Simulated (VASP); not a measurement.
TaSe2, 3 atoms in the cell. It takes space group Fmm2 (No. 42, orthorhombic). The conventional cell has a = 3.473 Å, b = 24.313 Å, c = 6.018 Å, α = 90.00°, β = 90.00°, γ = 90.00°. Ta (site symmetry mm2) has 6 Se at 2.61 Å as nearest neighbours. Around Se (site symmetry m) lie 3 Ta at 2.61 Å. Measurements of this composition are mostly on another form, of space group No. 194.

* Program: VASP 6.6.1
* Task: single point
* Functional: PBE
* Potentials or basis: VASP PAW PBE potentials, release 64 (Ta_pv, Se)
* Cutoff: 520 eV
* k mesh: 9 × 9 × 9
* Occupations: fermi-dirac, width 0.05 eV
* Spin: no spin polarisation
* Further INCAR settings: ALGO = Normal; EDIFF = 1e-07; NBANDS = 18

Potentials or basis: VASP PAW PBE potentials, release 64 (Ta_pv, Se).

Run with:

```console
$ cat potpaw_PBE.64/Ta_pv/POTCAR potpaw_PBE.64/Se/POTCAR > POTCAR
$ mpirun -np 1 vasp_std > vasp.out
```

Hardware: 1 thread of AMD EPYC 9R45 (Zen 5), on a shared host.

Problem. How long does it take, and how much memory?

Solution. Run time: 11 min on 1 thread of AMD EPYC 9R45 (Zen 5) (shared host), peak memory 0.68 GiB. Counts: scf iterations 18, k points 125.
